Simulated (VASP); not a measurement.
**Zr2Ni under changes of volume**

One of the cells (18.837 Å³/atom); the others are scaled copies at fixed shape and fractional positions:

```
CELL_PARAMETERS angstrom
-3.26523 3.26523 2.65024
3.26523 -3.26523 2.65024
3.26523 3.26523 -2.65024
ATOMIC_POSITIONS crystal
Zr 0.33590 0.16410 0.50000
Zr 0.83590 0.33590 0.17180
Zr 0.66410 0.83590 0.50000
Zr 0.16410 0.66410 0.82820
Ni 0.25000 0.25000 0.00000
Ni 0.75000 0.75000 0.00000
```

```yaml
Program: VASP 6.6.1
Functional: PBE
Potentials_or_basis: VASP PAW PBE potentials, release 64 (Zr_sv, Ni)
Cutoff: 520 eV
k_mesh: 7 × 7 × 7
Occupations: fermi-dirac, width 0.05 eV
Spin: collinear spin, ferromagnetic start
Starting_moments: "[0.0, 0.0, 0.0, 0.0, 1.0, 1.0] μB"
```

```tsv
volume (Å³/atom)	energy over the lowest point (meV/atom)	pressure (GPa)	largest force (eV/Å)
17.360	26.25	8.5	0.172
17.729	?	?	?
18.099	0.75	2.6	0.088
18.837	0.00	-2.2	0.021
19.207	7.52	-4.3	0.007
19.576	19.66	-6.2	0.033
```

Task: What does the run at 17.729 Å³/atom give?

Result: Energy over the lowest point 10.10 meV/atom; pressure 5.4 GPa; largest force 0.128 eV/Å.

Worked out: A Birch-Murnaghan fit of order 3 (a polynomial in V^(-2/3)) to the other rows has its minimum at 18.49 Å³/atom with B0 = V·E''(V) = 121 GPa and B' = 3.8 at fixed shape and positions, which overstates the stiffness. It gives 10.12 meV/atom at 17.729 Å³/atom, against the run's 10.10, and -dE/dV = 5.5 GPa, against 5.4.

Energies are extrapolated to zero smearing.

Cost: 6 timed runs behind this (PBE equation of state; inputs of 6 atoms) needed 4.1 to 4.6 min of wall time each (median 4.5 min), on one MPI rank of Intel Xeon 6975P-C (Granite Rapids). Launch command: `mpirun -np 1 vasp_std > vasp.out`. The hosts were shared with other jobs.
